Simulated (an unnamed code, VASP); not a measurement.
# One calculation of LuH2, two programs

```
Lu H
1.0
     0.00000    2.51650    2.51650
     2.51650    0.00000    2.51650
     2.51650    2.51650    0.00000
Lu H
1 2
Cartesian
  0.0000 0.0000 0.0000
  3.7748 3.7748 3.7748
  1.2583 1.2583 1.2583
```

Alike in both runs: task single point; functional PBE; k mesh 9 × 9 × 9; occupations fermi-dirac, width 0.05 eV; no spin polarisation.

```csv
,VASP,unnamed code
version,VASP 6.6.1,unnamed code
potentials or method,"VASP PAW PBE potentials, release 64 (Lu, H)",unnamed-code PAW
plane-wave cutoff (eV),520,420
valence electrons in the cell,27,27
```

|  | VASP | unnamed code | unnamed code less VASP |
| --- | --- | --- | --- |
| gap on the k mesh at the Fermi level (eV) | none | none | - |
| pressure (GPa) | -0.4 | -0.7 | -0.28 |

A gap of «none» marks a metal or a gap that the smearing closes. With one functional, cell and mesh, what is left measures potentials, basis and numerics.

Spin-orbit coupling is left out, which matters for the levels of Lu.

Cost of the runs:

|  | VASP | unnamed code |
| --- | --- | --- |
| wall time | not given | 2 s |
| run on | 1 core | 1 thread |
| processor | Intel Xeon Platinum 8559C (Emerald Rapids) | Intel Xeon at 2.3 GHz |
| launch command | `mpirun -np 1 vasp_std > vasp.out` | `dft run input.yaml --threads 1 --pin off --max-ram 3584MiB --backend cpu --events-out ev --progress --plain --runs-dir out` |

Each time is that of a single run on a shared host, so it is rough. A run may also have computed things that aren't shown. The unnamed code was a development build. These times show the scale of the cost.
